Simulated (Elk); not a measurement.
**AgI under changes of volume**

One of the cells (29.933 Å³/atom); the others are scaled copies at fixed shape and fractional positions:

```xyz
2
Lattice="0.0000 3.1049 3.1049 3.1049 0.0000 3.1049 3.1049 3.1049 0.0000" Properties=species:S:1:pos:R:3 pbc="T T T"
I     3.1049    3.1049    3.1049
Ag    0.0000    0.0000    0.0000
```

Measurements of this composition are mostly on another form, of space group No. 229.

| Quantity | Value |
| --- | --- |
| Program | Elk 11.2.3 (patched build) |
| Functional | PBEsol |
| Potentials or basis | APW+lo converged |
| rgkmax | 10 |
| k mesh | 8 × 8 × 8 |
| Occupations | fermi-dirac, width 0.05 eV |
| Spin | no spin polarisation |

| volume (Å³/atom) | energy over the lowest point (meV/atom) | gap on the mesh (eV) |
| --- | --- | --- |
| 27.586 | 0.00 | 0.46 |
| 28.173 | 6.07 | 0.52 |
| 28.759 | 14.82 | 0.57 |
| 29.933 | 39.01 | 0.68 |
| 30.520 | 53.92 | 0.72 |
| 31.107 | ? | ? |

Task: What does the run at 31.107 Å³/atom give?

Result: Energy over the lowest point 70.27 meV/atom; gap on the mesh 0.77 eV.

Worked out: A Birch-Murnaghan fit of order 3 (a polynomial in V^(-2/3)) to the other rows has its minimum at 26.77 Å³/atom, just outside them, with B0 = V·E''(V) = 46 GPa and B' = 5.1. It gives 70.37 meV/atom at 31.107 Å³/atom, against the run's 70.27. 

Energies are extrapolated to zero smearing.

Caveats: spin-orbit coupling is left out, which moves the levels of the heavy elements; some core charge leaks from the spheres.

A mesh can miss the band edges.

Timing: 6 timed runs behind this (PBEsol equation of state; inputs of 2 atoms) took 29 to 32 s of wall time each (median 31 s), on 4 threads of Arm Neoverse V1. Launch command: `OMP_NUM_THREADS=4 elk`. The hosts were shared with other jobs, which can slow a run.
